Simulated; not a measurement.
SrLaGaO4 (I4mm) from a database of computed structures, relaxed with r2SCAN. Space group I4mm (No. 107), tetragonal; a = 3.849 Å, c = 12.573 Å in the conventional setting, 13.30 Å³ an atom. Around Sr lie 9 O at 2.43–2.74 Å; around La lie 9 O at 2.39–2.74 Å; around Ga lie 6 O at 1.93–2.16 Å; around O lie 2 Ga at 1.93 Å and 2 La at 2.58 Å and 2 Sr at 2.67 Å; around O lie 1 Ga at 2.16 Å and 1 Sr at 2.43 Å and 4 La at 2.74 Å; around O lie 1 Ga at 2.03 Å and 1 La at 2.39 Å and 4 Sr at 2.74 Å.

```cif
data_structure
_symmetry_space_group_name_H-M 'I4mm'
_symmetry_Int_Tables_number 107
_cell_length_a 3.8489
_cell_length_b 3.8489
_cell_length_c 12.5727
_cell_angle_alpha 90.000
_cell_angle_beta 90.000
_cell_angle_gamma 90.000
_cell_volume 186.25
loop_
_atom_site_label
_atom_site_type_symbol
_atom_site_symmetry_multiplicity
_atom_site_Wyckoff_symbol
_atom_site_fract_x
_atom_site_fract_y
_atom_site_fract_z
_atom_site_occupancy
Sr1 Sr 2 a 0.50000 0.50000 0.14190 1
La1 La 2 a 0.00000 0.00000 0.35831 1
Ga1 Ga 2 a 0.00000 0.00000 0.00660 1
O1 O 4 b 0.00000 0.50000 0.49499 1
O2 O 2 a 0.50000 0.50000 0.33512 1
O3 O 2 a 0.00000 0.00000 0.16808 1
```

The questions ask for values computed with a plane-wave code on this geometry. The values are computed, spin-unpolarised, and not measurements.

**Question.** Is there a gap with PBE, and of what kind?

**Answer.** With PBE the valence top lies at S₀–Γ (0.50 of the way from S₀) and the conduction bottom at M, 3.30 eV higher; the smallest vertical gap, at M, is 3.53 eV.

**Question.** Estimate the gap with LDA on 10×10×10.

**Answer.** With LDA the valence top lies at S₀–Γ (0.54 of the way from S₀) and the conduction bottom at M, 3.18 eV higher; the smallest vertical gap, at M, is 3.42 eV. The gap differs by -0.12 eV from PBE's.

**Question.** Estimate the gap with r2SCAN on 10×10×10.

**Answer.** With r2SCAN the valence top lies at S₀–Γ (0.54 of the way from S₀) and the conduction bottom at M, 3.75 eV higher; the smallest vertical gap, at M, is 3.98 eV. The gap differs by +0.45 eV from PBE's.

**Question.** What does HSE06 give for the gap (6×6×6 mesh)?

**Answer.** The HSE06 gap is indirect, 4.78 eV (S₀–Γ (0.54 of the way from S₀) to M), below the direct gap of 5.03 eV at M. The gap differs by +1.48 eV from PBE's.

**Question.** Order these levels by the gap that they give, smallest first.
A. HSE06
B. PBE
C. LDA
D. PBE0
E. r2SCAN
F. DDH-PBE0

**Answer.** C (3.18 eV), B (3.30 eV), E (3.75 eV), A (4.78 eV), F (5.25 eV), D (5.52 eV).

**Question.** What are ε∞ and the Born charges with PBE?

**Answer.** The clamped-ion dielectric constant comes out as 4.51 along x and y, 4.67 along z. Born charges, averaged over directions: Sr +2.53, La +4.09, Ga +3.32, O -2.55 to -2.44 e.

Spin-orbit coupling is left out.

Where an edge lies off the special points, it is a point of the mesh or the k point where a search put PBE's edge or least direct gap, reused for the other functionals, whose own edges may lie a little apart; PBE's own value is read along its path and can be a few hundredths of an eV high.

Set aside, since their points miss a band edge that the other levels read or their mesh is too coarse: LC-ωPBE.

Run times: 9 timed runs behind this (inputs of 7 atoms) needed 18 s to 5.9 min of wall time each (median 2.3 min), on 2 threads of AMD EPYC 7R13 (Zen 3), plus one NVIDIA H100 GPU for 3 of the runs. For example: LDA single point, 18 s on 2 threads; PBE band structure, 22 s on 2 threads; r2SCAN single point, 37 s on 2 threads; PBE0 single point, 2.3 min on one NVIDIA H100 GPU, with 2 threads; r2SCAN relaxation, 2.5 min on 2 threads; HSE06 single point, 3.9 min on one NVIDIA H100 GPU, with 2 threads. Each time covers all that its run computed. The hosts were shared, so the times are rough. The program was a development build.
